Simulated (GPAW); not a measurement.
Wanted: an ASE script for a GPAW 26.7.0 run.

```yaml
Task: relaxation of cell and atoms
Functional: PBE
Potentials_or_basis: GPAW PAW data sets (gpaw-data 1.2.1)
Cutoff: 800 eV
Basis: pw
k_mesh: 7 × 7 × 7
Occupations: fermi-dirac, width 0.05 eV
Spin: no spin polarisation
Maxiter: 150
Optimizer: BFGS
Fmax: 0.02 eV/Å
Max_steps: 40
Convergence: density=1e-06 energy=1e-06 eigenstates=1e-10
```

The structure of WC (Qusongite) lies in WC.cif:

```cif
data_WC
_cell_length_a 2.90650000
_cell_length_b 2.90650000
_cell_length_c 2.83660000
_cell_angle_alpha 90.00000000
_cell_angle_beta 90.00000000
_cell_angle_gamma 120.00000000
_space_group_name_H-M_alt 'P-6m2'
_space_group_name_Hall 'P -6 2'
_space_group_IT_number 187
loop_
_space_group_symop_operation_xyz
'x,y,z'
'-x+y,-x,-z'
'-y,x-y,z'
'x,y,-z'
'-x+y,-x,z'
'-y,x-y,-z'
'-y,-x,-z'
'x,x-y,z'
'-x+y,y,-z'
'-y,-x,z'
'x,x-y,-z'
'-x+y,y,z'
loop_
_atom_site_label
_atom_site_type_symbol
_atom_site_symmetry_multiplicity
_atom_site_Wyckoff_symbol
_atom_site_fract_x
_atom_site_fract_y
_atom_site_fract_z
_atom_site_occupancy
W1 W 1 a 0.0000000000 0.0000000000 0.0000000000 1
C1 C 1 f 0.6666666667 0.3333333333 0.5000000000 1
```

One way to write it, as run:

run.py

```python
from ase.filters import FrechetCellFilter
from ase.io import read, write
from ase.optimize import BFGS
from gpaw import GPAW, PW

atoms = read('WC.cif')

calc = GPAW(mode=PW(800),
            xc='PBE',
            kpts={'size': (7, 7, 7), 'gamma': True},
            occupations={'name': 'fermi-dirac', 'width': 0.05},
            nbands=19,
            convergence={'density': 1e-06, 'energy': 1e-06, 'eigenstates': 1e-10},
            maxiter=150,
            txt='gpaw.txt')
atoms.calc = calc
opt = BFGS(FrechetCellFilter(atoms), trajectory='relax.traj', logfile='-')
done = opt.run(fmax=0.02, steps=40)
calc.write('gs.gpw')
write('result.traj', atoms)
print('Converged:', done)
print('Cell:', atoms.cell.cellpar().round(4))
print('Volume:', round(atoms.get_volume(), 4))
print(atoms.get_scaled_positions().round(5))
```

Potentials or basis: GPAW PAW data sets (gpaw-data 1.2.1), pw.

Run with:

```bash
$ OMP_NUM_THREADS=1 python run.py
```

Results of the run:

- Relaxed volume: 10.53 Å³/atom
- Relaxed cell: a = 2.921 Å, b = 2.921 Å, c = 2.849 Å, α = 90.00°, β = 90.00°, γ = 120.00°
- Space group after relaxing (to 0.05 Å): P-6m2 (No. 187)
- Energy gained by relaxing: 2.8 meV/atom
- Ionic steps: 4
- Pressure after relaxing: 0.0 GPa
- Band gap on the k mesh: none (metal or under the smearing width)

Caveat: the real-space grid changes only in steps as the cell moves.

Run time: 37 s on 1 thread of Intel(R) Xeon(R) Platinum 8259CL CPU @ 2.50GHz (Skylake/Cascade Lake), with other jobs on the host, peak memory 0.21 GiB.
